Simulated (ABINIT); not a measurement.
# DyAg (Pm-3m) in ABINIT: single point with PBEsol

Aim: the single point of DyAg with PBEsol.

All numbers are computed with ABINIT 10.8.3 (patched build); they aren't measurements. Logs are shortened: lines on timing, memory, paths and dates and some standing lists are left out, and cuts for length are marked. The log counts tension as positive stress, the text compression.

### Step 1. Starting point

Symmetry: Pm-3m, No. 221, cubic system. The conventional cell has a = 3.623 Å, b = 3.623 Å, c = 3.623 Å, α = 90.00°, β = 90.00°, γ = 90.00°. Dy (site symmetry m-3m) is surrounded by 8 Ag at 3.14 Å. Ag (site symmetry m-3m) has 8 Dy at 3.14 Å as nearest neighbours.

### Step 2. Single point, PBEsol, collinear spin, ferromagnetic start

File run.abi:

```
pp_dirpath "./"
pseudos "Dy.GGA_PBE-JTH.xml, Ag.GGA_PBE-JTH.xml"

acell 3.623 3.623 3.623 Angstrom
rprim
     1.0000000000     0.0000000000     0.0000000000
     0.0000000000     1.0000000000     0.0000000000
     0.0000000000     0.0000000000     1.0000000000
ntypat 2
znucl 66 47
natom 2
typat 1 2
xred
     0.5000000000     0.5000000000     0.5000000000
     0.0000000000     0.0000000000     0.0000000000

ecut 15.0
pawecutdg 30.0
pawxcdev 0

kptopt 1
ngkpt 5 5 5
nshiftk 1
shiftk 0.0 0.0 0.0

ixc -116133

nband 24
occopt 3
tsmear 0.00183747

nsppol 2
spinat
     0.0000000000     0.0000000000     5.0000000000
     0.0000000000     0.0000000000     0.0000000000

nstep 100
tolvrs 1.0e-9

iomode 3
prtwf 0
prtden 0
prteig 0
prtebands 0
enunit 2
```

Potentials or basis: JTH PAW PBE v2.0.

The run is started by

```bash
> abinit run.abi > log 2>&1
```

run.abo:

```text
.Version 10.8.3 of ABINIT
 Symmetries : space group Pm -3 m (#221); Bravais cP (primitive cubic)
================================================================================
 Values of the parameters that define the memory need of the present run
     intxc =       0    ionmov =       0      iscf =      17    lmnmax =      32
     lnmax =       8     mgfft =      24  mpssoang =       4    mqgrid =    3001
     natom =       2  nloc_mem =       2    nspden =       2   nspinor =       1
    nsppol =       2      nsym =      48    n1xccc =       1    ntypat =       2
    occopt =       3   xclevel =       2
       mpw =         904          nfft =       13824          nkpt =          10
 PAW method is used; the additional fine FFT grid is defined by:
   mgfftf=        36    nfftf =     46656
================================================================================
================================================================================

--------------------------------------------------------------------------------
------------- Echo of variables that govern the present computation ------------
--------------------------------------------------------------------------------
 -outvars: echo values of preprocessed input variables --------
            acell      6.8464777542E+00  6.8464777542E+00  6.8464777542E+00 Bohr
              amu      1.62500000E+02  1.07868200E+02
             ecut      1.50000000E+01 Hartree
           enunit           2
              ixc     -116133
         kptrlatt        5    0    0      0    5    0      0    0    5
          kptrlen      3.42323888E+01
            natom           2
            nband          24
            ngfft          24      24      24
          ngfftdg          36      36      36
             nkpt          10
           nspden           2
           nsppol           2
            nstep         100
             nsym          48
           ntypat           2
           occopt           3
        pawecutdg      3.00000000E+01 Hartree
         pawxcdev           0
           prtden           0
        prtebands           0
           prteig           0
            prtwf           0
          spgroup         221
           spinat      0.0000000000E+00  0.0000000000E+00  5.0000000000E+00
                       0.0000000000E+00  0.0000000000E+00  0.0000000000E+00
           tolvrs      1.00000000E-09
           tsmear      1.83747000E-03 Hartree
            typat      1  2
           useylm           1
           xangst      1.8115000000E+00  1.8115000000E+00  1.8115000000E+00
                       0.0000000000E+00  0.0000000000E+00  0.0000000000E+00
            xcart      3.4232388771E+00  3.4232388771E+00  3.4232388771E+00
                       0.0000000000E+00  0.0000000000E+00  0.0000000000E+00
             xred      5.0000000000E-01  5.0000000000E-01  5.0000000000E-01
                       0.0000000000E+00  0.0000000000E+00  0.0000000000E+00
            znucl       66.00000   47.00000

================================================================================

 chkinp: Checking input parameters for consistency.

================================================================================
== DATASET  1 ==================================================================

--- !DatasetInfo
iteration_state: {dtset: 1, }
dimensions: {natom: 2, nkpt: 10, mband: 24, nsppol: 2, nspinor: 1, nspden: 2, mpw: 904, }
cutoff_energies: {ecut:  15.0, pawecutdg:  30.0, }
electrons: {nelect:   3.10000000E+01, charge:   0.00000000E+00, occopt:   3.00000000E+00, tsmear:   1.83747000E-03, }
meta: {optdriver: 0, ionmov: 0, optcell: 0, iscf: 17, paral_kgb: 0, }
...

 Real(R)+Recip(G) space primitive vectors, cartesian coordinates (Bohr,Bohr^-1):
 R(1)=  6.8464778  0.0000000  0.0000000  G(1)=  0.1460605  0.0000000  0.0000000
 R(2)=  0.0000000  6.8464778  0.0000000  G(2)=  0.0000000  0.1460605  0.0000000
 R(3)=  0.0000000  0.0000000  6.8464778  G(3)=  0.0000000  0.0000000  0.1460605
 Unit cell volume ucvol=  3.2092356E+02 bohr^3
 Angles (23,13,12)=  9.00000000E+01  9.00000000E+01  9.00000000E+01 degrees

 Coarse grid specifications (used for wave-functions):

 getcut: wavevector=  0.0000  0.0000  0.0000  ngfft=  24  24  24
         ecut(hartree)=     15.000   => boxcut(ratio)=   2.01064

 Fine grid specifications (used for densities):

 getcut: wavevector=  0.0000  0.0000  0.0000  ngfft=  36  36  36
         ecut(hartree)=     30.000   => boxcut(ratio)=   2.13260

--- Pseudopotential description ------------------------------------------------
- pspini: atom type   1  psp file is ./Dy.GGA_PBE-JTH.xml
 Pseudopotential format is: paw10
 basis_size (lnmax)=  8 (lmn_size= 32), orbitals=   0   0   1   1   2   2   3   3
 Spheres core radius: rc_sph= 2.51562577
 Shapefunction is SIN type: shapef(r)=[sin(pi*r/rshp)/(pi*r/rshp)]**2
 Radius for shape functions =  2.30207917
 Compensation charge density is not taken into account in XC energy/potential

- pspini: atom type   2  psp file is ./Ag.GGA_PBE-JTH.xml
[... 82 lines left out ...]
lattice_vectors:
- [  6.8464778,   0.0000000,   0.0000000, ]
- [  0.0000000,   6.8464778,   0.0000000, ]
- [  0.0000000,   0.0000000,   6.8464778, ]
lattice_lengths: [   6.84648,    6.84648,    6.84648, ]
lattice_angles: [ 90.000,  90.000,  90.000, ] # degrees, (23, 13, 12)
lattice_volume:   3.2092356E+02
convergence: {deltae: -1.137E-11, res2:  1.051E-10, residm:  2.668E-09, diffor: null, }
etotal    :  -1.87996398E+02
entropy   :   0.00000000E+00
fermie    :   1.26346472E-01
cartesian_stress_tensor: # hartree/bohr^3
- [  3.54898203E-05,   0.00000000E+00,   0.00000000E+00, ]
- [  0.00000000E+00,   3.54898203E-05,   0.00000000E+00, ]
- [  0.00000000E+00,   0.00000000E+00,   3.54898203E-05, ]
pressure_GPa:  -1.0441E+00
xred      :
- [  5.0000E-01,   5.0000E-01,   5.0000E-01, Dy]
- [  0.0000E+00,   0.0000E+00,   0.0000E+00, Ag]
cartesian_forces: # hartree/bohr
- [ -0.00000000E+00,  -0.00000000E+00,  -0.00000000E+00, ]
- [ -0.00000000E+00,  -0.00000000E+00,  -0.00000000E+00, ]
force_length_stats: {min:   0.00000000E+00, max:   0.00000000E+00, mean:   0.00000000E+00, }
...

 Integrated electronic and magnetization densities in atomic spheres:
 ------------------------------------------------------------------------------------------------------------
 Radius=ratsph(iatom), smearing ratsm=  0.0000. Diff(up-dn)=approximate z local magnetic moment.
    Atom    Radius    up_density   dn_density  Total(up+dn)  Diff(up-dn)
    1 Dy   2.51563     8.766941     8.901925     17.668866    -0.134984
    2 Ag   2.51516     4.911005     4.945495      9.856500    -0.034491
 ------------------------------------------------------------------------------------------------------------
  Sum:                13.677945    13.847420     27.525366    -0.169475
 Total magnetization (from the atomic spheres):               -0.169475
 Total magnetization (exact up - dn):                         -0.294395

================================================================================

 ----iterations are completed or convergence reached----

 Mean square residual over all n,k,spin=   62.633E-13; max=  26.685E-10
 reduced coordinates (array xred) for    2 atoms
       0.500000000000      0.500000000000      0.500000000000
       0.000000000000      0.000000000000      0.000000000000
 rms dE/dt=  0.0000E+00; max dE/dt=  0.0000E+00; dE/dt below (all hartree)
    1       0.000000000000      0.000000000000      0.000000000000
    2       0.000000000000      0.000000000000      0.000000000000

 cartesian coordinates (angstrom) at end:
    1      1.81150000000000     1.81150000000000     1.81150000000000
    2      0.00000000000000     0.00000000000000     0.00000000000000

 cartesian forces (hartree/bohr) at end:
    1     -0.00000000000000    -0.00000000000000    -0.00000000000000
    2     -0.00000000000000    -0.00000000000000    -0.00000000000000
 frms,max,avg= 0.0000000E+00 0.0000000E+00   0.000E+00  0.000E+00  0.000E+00 h/b

 cartesian forces (eV/Angstrom) at end:
    1     -0.00000000000000    -0.00000000000000    -0.00000000000000
    2     -0.00000000000000    -0.00000000000000    -0.00000000000000
 frms,max,avg= 0.0000000E+00 0.0000000E+00   0.000E+00  0.000E+00  0.000E+00 e/A
 length scales=  6.846477754164  6.846477754164  6.846477754164 bohr
              =  3.623000000000  3.623000000000  3.623000000000 angstroms
 Fermi (or HOMO) energy (hartree) =   0.12635   Average Vxc (hartree)=  -0.40000
 Magnetization (Bohr magneton)=  2.94390063E-01
 Total spin up =  1.53528050E+01   Total spin down =  1.56471950E+01
 Eigenvalues (hartree) for nkpt=  10  k points, SPIN UP:
 kpt#   1, nband= 24, wtk=  0.00800, kpt=  0.0000  0.0000  0.0000 (reduced coord)
  -1.55037   -0.66997   -0.66997   -0.66997   -0.10123   -0.07104   -0.07104   -0.04352
  -0.04352   -0.04352    0.08516    0.08516    0.08516    0.12525    0.12525    0.12525
   0.13264    0.17369    0.17369    0.33374    0.33374    0.33374    0.36627    0.36627
      occupation numbers for kpt#   1
   1.00000    1.00000    1.00000    1.00000    1.00000    1.00000    1.00000    1.00000
   1.00000    1.00000    1.00000    1.00000    1.00000    0.64441    0.64441    0.64441
   0.03153    0.00000    0.00000    0.00000    0.00000    0.00000    0.00000    0.00000
 prteigrs : prtvol=0 or 1, do not print more k-points.

 Eigenvalues (hartree) for nkpt=  10  k points, SPIN DOWN:
 kpt#   1, nband= 24, wtk=  0.00800, kpt=  0.0000  0.0000  0.0000 (reduced coord)
  -1.55244   -0.67202   -0.67202   -0.67202   -0.10545   -0.07245   -0.07245   -0.04420
  -0.04420   -0.04420    0.07343    0.09687    0.09687    0.09687    0.12706    0.12706
   0.12706    0.17028    0.17028    0.33138    0.33138    0.33138    0.36125    0.36125
      occupation numbers for kpt#   1
   1.00000    1.00000    1.00000    1.00000    1.00000    1.00000    1.00000    1.00000
   1.00000    1.00000    1.00000    1.00000    1.00000    1.00000    0.40423    0.40423
   0.40423    0.00000    0.00000    0.00000    0.00000    0.00000    0.00000    0.00000
 prteigrs : prtvol=0 or 1, do not print more k-points.

 Fermi (or HOMO) energy (eV) =   3.43806   Average Vxc (eV)= -10.88459
 Eigenvalues (   eV  ) for nkpt=  10  k points, SPIN UP:
 kpt#   1, nband= 24, wtk=  0.00800, kpt=  0.0000  0.0000  0.0000 (reduced coord)
 -42.18759  -18.23080  -18.23080  -18.23080   -2.75456   -1.93312   -1.93312   -1.18411
  -1.18411   -1.18411    2.31745    2.31745    2.31745    3.40834    3.40834    3.40834
   3.60931    4.72627    4.72627    9.08145    9.08145    9.08145    9.96683    9.96683
 prteigrs : prtvol=0 or 1, do not print more k-points.

 Eigenvalues (   eV  ) for nkpt=  10  k points, SPIN DOWN:
 kpt#   1, nband= 24, wtk=  0.00800, kpt=  0.0000  0.0000  0.0000 (reduced coord)
 -42.24415  -18.28656  -18.28656  -18.28656   -2.86950   -1.97134   -1.97134   -1.20277
  -1.20277   -1.20277    1.99802    2.63604    2.63604    2.63604    3.45746    3.45746
   3.45746    4.63355    4.63355    9.01731    9.01731    9.01731    9.83017    9.83017
 prteigrs : prtvol=0 or 1, do not print more k-points.

--- !EnergyTerms
iteration_state     : {dtset: 1, }
comment             : Components of total free energy in Hartree
kinetic             :  2.14228895777377E+01
hartree             :  4.31686837009058E+01
xc                  : -1.75691960265072E+01
Ewald energy        : -1.33724513492220E+02
psp_core            :  1.19958125344111E+01
local_psp           : -9.78561845412354E+01
PAW spherical_terms : -1.54278051918856E+01
internal            : -1.87990313438794E+02
'-kT*entropy'       : -6.08380808830771E-03
total_energy        : -1.87996397246882E+02
total_energy_eV     : -5.11564257833780E+03
...

--- !EnergyTermsDC
iteration_state     : {dtset: 1, }
comment             : '"Double-counting" decomposition of free energy'
band_energy         : -6.57466584404452E+00
Ewald energy        : -1.33724513492220E+02
psp_core            :  1.19958125344111E+01
xc_dc               : -4.97622715228692E+01
PAW spherical_terms : -9.92467559280506E+00
internal            : -1.87990313917528E+02
'-kT*entropy'       : -6.08380808830771E-03
total_energy_dc     : -1.87996397725616E+02
total_energy_dc_eV  : -5.11564259136481E+03
...

--- !EnergyTermsWithPAWCore
iteration_state     : {dtset: 1, }
comment             : 'Components of total free energy, including PAW core contributions'
Total energy        : -1.74670545042300E+04
Total energy DC     : -1.74670545047087E+04
Total energy (eV)   : -4.75302766694204E+05
Total energy DC (eV): -4.75302766707231E+05
...

 Cartesian components of stress tensor (hartree/bohr^3)
  sigma(1 1)=  3.54898203E-05  sigma(3 2)=  0.00000000E+00
  sigma(2 2)=  3.54898203E-05  sigma(3 1)=  0.00000000E+00
  sigma(3 3)=  3.54898203E-05  sigma(2 1)=  0.00000000E+00

-Cartesian components of stress tensor (GPa)         [Pressure= -1.0441E+00 GPa]
- sigma(1 1)=  1.04414656E+00  sigma(3 2)=  0.00000000E+00
- sigma(2 2)=  1.04414656E+00  sigma(3 1)=  0.00000000E+00
- sigma(3 3)=  1.04414656E+00  sigma(2 1)=  0.00000000E+00

== END DATASET(S) ==============================================================
================================================================================

 -outvars: echo values of variables after computation  --------
            acell      6.8464777542E+00  6.8464777542E+00  6.8464777542E+00 Bohr
           etotal     -1.8799639773E+02
            fcart     -0.0000000000E+00 -0.0000000000E+00 -0.0000000000E+00
                      -0.0000000000E+00 -0.0000000000E+00 -0.0000000000E+00
           strten      3.5489820271E-05  3.5489820271E-05  3.5489820271E-05
                       0.0000000000E+00  0.0000000000E+00  0.0000000000E+00
           xangst      1.8115000000E+00  1.8115000000E+00  1.8115000000E+00
                       0.0000000000E+00  0.0000000000E+00  0.0000000000E+00
             xred      5.0000000000E-01  5.0000000000E-01  5.0000000000E-01
                       0.0000000000E+00  0.0000000000E+00  0.0000000000E+00
 Calculation completed.
```

Run time: 92 s. Hardware: 1 thread of Arm Neoverse V2, shared host; peak memory 0.14 GiB.

What came out:

```yaml
Free_energy: -5115.6426 eV
Pressure: -1.0 GPa
Band_gap_on_the_k_mesh: none (metal or under the smearing width)
Net_moment: -0.29 μB per cell
Site_moments: Dy -0.14; Ag -0.03 μB
Valence_electrons_inside_the_program's_atomic_spheres: Dy 17.67; Ag 9.86
```

Levels at points of the mesh, in eV from the Fermi level:
Spin up:
| k point | band 12 | band 13 | band 14 | band 15 | band 16 | band 17 | band 18 | band 19 |
| --- | --- | --- | --- | --- | --- | --- | --- | --- |
| (0.00, 0.00, 0.00) | -1.12 | -1.12 | -0.03 | -0.03 | -0.03 | 0.17 | 1.29 | 1.29 |
Spin down:
| k point | band 11 | band 12 | band 13 | band 14 | band 15 | band 16 | band 17 | band 18 | band 19 | band 20 |
| --- | --- | --- | --- | --- | --- | --- | --- | --- | --- | --- |
| (0.00, 0.00, 0.00) | -1.44 | -0.80 | -0.80 | -0.80 | 0.02 | 0.02 | 0.02 | 1.20 | 1.20 | 5.58 |

Caveat: the magnetic or orbital state may not be the lowest; the PAW data sets were made with another functional, which shifts forces and pressure a little; spin-orbit coupling is left out, which moves the levels of the heavy elements; the moment fell far below its start of 5 μB, so a state of higher moment may lie lower in energy; without U or exact exchange the f levels are misplaced, which can close gaps and shift moments and volumes. The state reached can hang on the start; a lower one may exist.
